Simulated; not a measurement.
Runs of the program on TiTe2. Symmetry: P-3m1, No. 164, trigonal system. The conventional cell has a = 3.777 Å, b = 3.777 Å, c = 6.498 Å, α = 90.00°, β = 90.00°, γ = 120.00°. Te (site symmetry 3m) is surrounded by 3 Ti at 2.77 Å. Around Ti (site symmetry -3m) lie 6 Te at 2.77 Å.

| task | level | spin | cell | k mesh | points for each segment of the path | gap on the mesh (eV) | pressure (GPa) | relaxed volume (Å³/atom) | largest force (eV/Å) |
| --- | --- | --- | --- | --- | --- | --- | --- | --- | --- |
| band structure | RPBE | off | as given | 8 × 8 × 4 | 14 | none | 2.8 | - | 0.09 |
| band structure | LDA | SOC, no magnetisation | as given | 6 × 6 × 3 | 14 | none | -4.1 | - | 0.35 |
| band structure | PBE | SOC, no magnetisation | as given | 6 × 6 × 3 | 14 | none | 0.9 | - | (a) |
| relaxation of cell and atoms | PBEsol | off | relaxed | 8 × 8 × 4 | - | none | 0.0 | 25.40 | - |
| band structure | LDA | off | as given | 8 × 8 × 4 | 14 | none | -4.1 | - | (b) |
| relaxation of cell and atoms | LDA | off | relaxed | 8 × 8 × 4 | - | none | 0.0 | 24.60 | - |
| relaxation of cell and atoms | RPBE | off | relaxed | 8 × 8 × 4 | - | none | 0.0 | 38.17 | - |
| band structure | PBEsol | off | as given | 8 × 8 × 4 | 14 | none | -2.3 | - | 0.13 |

Alike in all rows: potentials or basis built-in PAW; cutoff (eV) 420; smearing fermi-dirac 0.05 eV.

Q: Fill in the values left out.

A: (a) 0.03; (b) 0.31.

Caveats: the PAW data sets come from PBE, with cores solved anew for the run's functional, which leaves a small shift of forces and pressure (some runs); this functional lacks dispersion, which binds the layers, so the pressure and a relaxed spacing across them are unreliable (some runs); spin-orbit coupling is left out, which moves the levels of the heavy elements (some runs); the plane-wave basis is chosen anew once the cell has moved, so the energies of steps on either side of that aren't comparable (some runs); the volume moved by over 15 % (some runs); this functional lacks dispersion, which binds the layers, so the pressure and a relaxed spacing across them are unreliable, and here the layers came unbound (some runs); the volume moved by +43 % from the deposited cell, more than functionals usually miss (some runs).

A k mesh can miss the band edges, and rows without SOC leave out spin-orbit coupling on Te.

A gap of «none» marks a metal or a gap under the smearing width.

Cost: 8 timed runs behind this (inputs of 3 atoms) took 2.7 to 38 s of wall time each (median 7.6 s), on 2 threads of AMD EPYC 9R14 (Zen 4). Of these: LDA band structure, 2.7 s; RPBE band structure, 2.8 s; PBEsol cell relaxation, 6.7 s; LDA cell relaxation, 8.4 s; LDA band structure with spin-orbit coupling, 37 s; PBE band structure with spin-orbit coupling, 38 s. Launch command: `dft run input.yaml --threads 2 --pin off --max-ram 5632MiB --backend cpu --events-out ev --progress --plain --runs-dir out`. The times give a sense of scale, and aren't a controlled comparison. The hosts were shared, so the times are rough. The program was a development build.
